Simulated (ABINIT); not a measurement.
Crystal: LiO.

```xyz
2
Lattice="2.5381 0.0000 0.0000 0.0000 2.5381 0.0000 0.0000 0.0000 2.5381" Properties=species:S:1:pos:R:3 pbc="T T T"
O     0.0000    0.0000    0.0000
Li    1.2691    1.2691    1.2691
```

The cell comes from a database or a generator and needn't be the stable form of this composition.

```yaml
Program: ABINIT 10.8.3 (patched build)
Task: single point
Functional: PBE
Potentials_or_basis: JTH PAW PBE v2.0
Cutoff: 626 eV
k_mesh: 10 × 10 × 10
Occupations: fermi-dirac, width 0.05 eV
Spin: no spin polarisation
```

On this cell: pressure -4.7 GPa; largest force zero by symmetry; band gap on the k mesh none (metal or under the smearing width).

The same run follows on a disturbed copy (atoms moved at random, drawn with an rms of 0.05 Å):

```xyz
2
Lattice="2.5381 0.0000 0.0000 0.0000 2.5381 0.0000 0.0000 0.0000 2.5381" Properties=species:S:1:pos:R:3 pbc="T T T"
O    -0.0139    0.0230   -0.0007
Li    1.2201    1.2522    1.2749
```

Task: What changes?

Result: The energy (extrapolated to zero smearing) moves by +0.8 meV/atom; pressure -4.6 GPa; largest force 0.064 eV/Å; band gap on the k mesh none (metal or under the smearing width).

Forces on the atoms (eV/Å):
```
O   -0.045 -0.044  0.008
Li   0.045  0.044 -0.008
```

Stress tensor (GPa, compression positive):
```
-4.57  0.09 -0.02
 0.09 -4.59 -0.02
-0.02 -0.02 -4.52
```

Caveats: an odd number of electrons without spin polarisation forces a metal; a magnetic or distorted state may lie lower.

Of two timed runs behind this (PBE single point; inputs of 2 atoms), the shorter took 7.1 s of wall time and the longer 48 s, on one thread of Arm Neoverse V2. Launch command: `abinit run.abi > log 2>&1`. The hosts were shared, so the times are rough.
